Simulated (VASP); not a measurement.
The system is Cu2Se (Berzelianite).

```
CELL_PARAMETERS angstrom
0.00000 2.86966 2.86966
2.86966 0.00000 2.86966
2.86966 2.86966 0.00000
ATOMIC_POSITIONS crystal
Cu 0.25000 0.25000 0.25000
Cu 0.50000 0.50000 0.50000
Se 0.00000 0.00000 0.00000
```

Base run:

```yaml
Program: VASP 6.6.1
Functional: PBE
Potentials_or_basis: VASP PAW PBE potentials, release 64 (Cu, Se)
Cutoff: 520 eV
k_mesh: 6 × 6 × 6
Occupations: fermi-dirac, width 0.02 eV
Spin: no spin polarisation
```

Its results: band gap on the k mesh none (metal or under the smearing width); pressure 3.4 GPa.

Q: The run is repeated on the same cell with these changes: functional from PBE to HSE06; k mesh from 6 × 6 × 6 to 4 × 4 × 4. What comes out?

A: Band gap on the k mesh none (metal or under the smearing width); pressure 2.6 GPa.

Several settings changed at once, so the effect can't be laid on one alone.

Caveats: some runs use coarse meshes; the run has no spin polarisation; the PAW data sets were made with another functional, which shifts forces and pressure a little (some runs).

Wall time of the runs with 3 atoms in the input: PBE single point, 28 s; HSE06 single point, 23 min. They ran on one MPI rank of Intel Xeon Platinum 8375C (Ice Lake). Launch command: `mpirun -np 1 vasp_std > vasp.out`. Each time covers all that its run computed. The hosts were shared with other jobs, which can slow a run.
